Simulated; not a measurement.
Varying the input for HBr

All trials start from this input:

```yaml
crystal:
  lattice:
    - [3.353776, 0.0, 0.0]
    - [1.676888, 4.038815, 0.0]
    - [1.676888, 0.0, 4.2544]
  atoms:
    - { symbol: H, position: [0.983473, 0.001257, 0.003471] }
    - { symbol: Br, position: [0.492958, 0.997276, 0.011254] }
basis:
  ecutwfc: 420
kpoints:
  mp_grid: { grid: [6, 6, 6] }
hamiltonian:
  xc: pbe
scf:
  occupations: { method: gaussian, width: 0.1 }
output:
  forces: true
  stress: true
  eigenvalues: true
```

Command:

```bash
dft run input.yaml --threads 1 --pin off --max-ram 1331MiB --backend cpu --events-out ev --progress --plain --runs-dir out
```

The run converges in 6 SCF iterations on 112 irreducible k-points: pressure 0.40 GPa, largest force 0.861 eV/Å, gap on the sampled k-points 1.50 eV.

These settings were drawn at random to show what each does; none of the numbers is a converged property of the crystal. Each trial's input is given as a difference from the reference's; energies are extrapolated to zero smearing where there is one, and pressure is positive in compression. Charged cells sit in a uniform background, and their pressures hang on that convention.

Problem. Trial 1 (volume scaled):

```diff
 crystal:
   lattice:
-    - [3.353776, 0.0, 0.0]
-    - [1.676888, 4.038815, 0.0]
-    - [1.676888, 0.0, 4.2544]
+    - [3.8391151535, 0.0, 0.0]
+    - [1.9195575768, 4.6232890535, 0.0]
+    - [1.9195575768, 0.0, 4.8700722735]
```

What does the program give?

Solution. The run converges in 6 SCF iterations on 112 irreducible k-points: energy 210 meV per atom above the reference, pressure -3.51 GPa, largest force 1.193 eV/Å, gap on the sampled k-points 0.54 eV.

Problem. Trial 2 (volume scaled):

```diff
 crystal:
   lattice:
-    - [3.353776, 0.0, 0.0]
-    - [1.676888, 4.038815, 0.0]
-    - [1.676888, 0.0, 4.2544]
+    - [3.1991943756, 0.0, 0.0]
+    - [1.5995971878, 3.8526586844, 0.0]
+    - [1.5995971878, 0.0, 4.0583069804]
 basis:
-  ecutwfc: 420
+  ecutwfc: "10 Ha"
+  ecutrho_ratio: 5
 kpoints:
-  mp_grid: { grid: [6, 6, 6] }
+  mp_grid: { grid: [4, 4, 4] }
 scf:
-  occupations: { method: gaussian, width: 0.1 }
+  occupations: { method: gaussian, width: 0.049 }
```

What happens?

Solution. The run converges in 6 SCF iterations on 36 irreducible k-points: energy 190 meV per atom above the reference, pressure 4.97 GPa, largest force 1.021 eV/Å, gap on the sampled k-points 1.99 eV. It warns that the cutoff lies under the recommended one, 420 eV for these potentials.

Problem. Trial 3:

```diff
-basis:
-  ecutwfc: 420
+basis: {}
 kpoints:
-  mp_grid: { grid: [6, 6, 6] }
+  mp_grid: { grid: [2, 2, 2] }
 scf:
+  eigensolver: { kind: davidson, full_accuracy: true }
+  max_iter: 59
 output:
+  populations: true
```

How does this run end?

Solution. The run converges in 6 SCF iterations on 8 irreducible k-points: energy 714 meV per atom above the reference, pressure 4.09 GPa, largest force 3.127 eV/Å, gap on the sampled k-points 1.18 eV.

Problem. Trial 4:

```diff
+total_charge: -0.5
```

How does this run end?

Solution. The run converges in 9 SCF iterations on 112 irreducible k-points: pressure 4.10 GPa (with the neutralising background of the charged cell), largest force 0.344 eV/Å, no gap.

Problem. Trial 5:

```diff
-basis:
-  ecutwfc: 420
+basis: {}
 kpoints:
-  mp_grid: { grid: [6, 6, 6] }
+  mp_grid: { grid: [1, 2, 7] }
```

What happens?

Solution. The run converges in 8 SCF iterations on 8 irreducible k-points: energy 2.72 eV per atom above the reference, pressure 7.65 GPa, largest force 8.715 eV/Å, gap on the sampled k-points 1.27 eV.

Problem. Trial 6 (volume scaled):

```diff
 crystal:
   lattice:
-    - [3.353776, 0.0, 0.0]
-    - [1.676888, 4.038815, 0.0]
-    - [1.676888, 0.0, 4.2544]
+    - [3.678962516, 0.0, 0.0]
+    - [1.839481258, 4.4304237952, 0.0]
+    - [1.839481258, 0.0, 4.6669121993]
 basis:
-  ecutwfc: 420
+  ecutwfc: 240
 kpoints:
-  mp_grid: { grid: [6, 6, 6] }
+  mp_grid: { grid: [5, 4, 5] }
```

How does this run end?

Solution. The run converges in 6 SCF iterations on 51 irreducible k-points: energy 272 meV per atom above the reference, pressure -3.01 GPa (unreliable at so low a cutoff), largest force 1.211 eV/Å (unreliable too), gap on the sampled k-points 0.83 eV. It warns that the cutoff lies under the recommended one, 420 eV for these potentials.

Run times: 7 timed runs behind this (PBE single point; inputs of 2 atoms) took 1.5 to 13 s of wall time each (median 3.2 s), on one thread (processor not recorded). The program was a development build.
